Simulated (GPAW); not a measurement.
Crystal: TiPd.

```xyz
2
Lattice="3.1800 0.0000 0.0000 0.0000 3.1800 0.0000 0.0000 0.0000 3.1800" Properties=species:S:1:pos:R:3 pbc="T T T"
Pd    0.0000    0.0000    0.0000
Ti    1.5900    1.5900    1.5900
```

Base run:

- Program: GPAW 26.7.0
- Functional: RPBE
- Potentials or basis: the program's PAW data sets (release 1.2.1) made for this functional
- Cutoff: 600 eV
- Basis: pw
- k mesh: 8 × 8 × 8
- Occupations: gaussian, width 0.02 eV
- Spin: no spin polarisation

Its results: band gap on the k mesh none (metal or under the smearing width); pressure 3.2 GPa.

Q: The run is repeated on the same cell with these changes: functional from RPBE to PBE; potentials or basis from the program's PAW data sets (release 1.2.1) made for this functional to GPAW PAW data sets (gpaw-data 1.2.1). What comes out?

A: Band gap on the k mesh none (metal or under the smearing width); pressure -0.5 GPa.

Wall times with 2 atoms in the input: PBE single point, 26 s; RPBE single point, 27 s. They ran on one thread of Arm Neoverse V1. The times give a sense of scale, and aren't a controlled comparison. The hosts were shared, so the times are rough.
